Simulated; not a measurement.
Several inputs for HPbBrO

Cell: a COD entry, taken as it stands.

Space group Pnma (No. 62); a = 7.3905, b = 4.0880, c = 10.0209 Å.

| site | Wyckoff | site symmetry | x | y | z |
| --- | --- | --- | --- | --- | --- |
| H | 4c | .m. | 0.2985 | 0.2500 | 0.3863 |
| Pb | 4c | .m. | 0.1941 | 0.2500 | 0.0832 |
| Br | 4c | .m. | 0.0536 | 0.7500 | 0.3200 |
| O | 4c | .m. | 0.3790 | 0.2500 | 0.4617 |

One atom of each set is listed.

Reference run. Method: Kohn–Sham DFT, PBE, plane waves and PAW, scalar-relativistic, 420 eV cutoff, Γ-centred 3×6×3 k-points, Fermi–Dirac smearing 0.02 eV.

It gives V_zz (10²¹ V/m²) Pb 15.23 (η 0.75), O 9.84 (η 0.04), H 4.54 (η 0.01), among others. Each of these runs changes the input as listed (caps on SCF iterations aside):

A. kpoints.mp_grid.grid: [3, 6, 3] → [1, 1, 1]
B. scf.convergence.dr2_threshold: not typed → 1e-11; scf.algorithm: not typed → density_mixing

Q: Which of these changes matter for the gradients?

A: 

| run | Pb V_zz (η) | O V_zz (η) | H V_zz (η) | largest change of a gradient tensor, all atoms | note |
| --- | --- | --- | --- | --- | --- |
| A | 21.4 (0.28) | 11.42 (0.23) | 4.61 (0.00) | 32 | converged; mesh coarser than the reference's |
| B | 15.23 (0.75) | 9.84 (0.04) | 4.54 (0.01) | 0.00 | converged |

Run A moves them most, on Br (V_zz from 4.16 to -33.9). Run A holds the Γ point alone as its k-mesh, so its numbers aren't properties of the crystal.

On the reference run: The largest force is 0.7 eV/Å, so the atoms aren't at the calculated equilibrium and relaxing them would move these values. Spin–orbit coupling is left out, which by the program's warning shifts gradients at and beside heavy atoms such as Pb by some per cent, and by up to a factor of two.

Timing: 3 timed runs behind this (inputs of 16 atoms) took 3.6 to 22 s of wall time each, on one thread of Intel Xeon Platinum 8559C (Emerald Rapids). Launch command: `dft run input.yaml --threads 1 --pin off --max-ram 3072MiB --backend cpu --events-out ev --progress --plain --runs-dir out`. The hosts were shared, so the times are rough. The program was a development build.
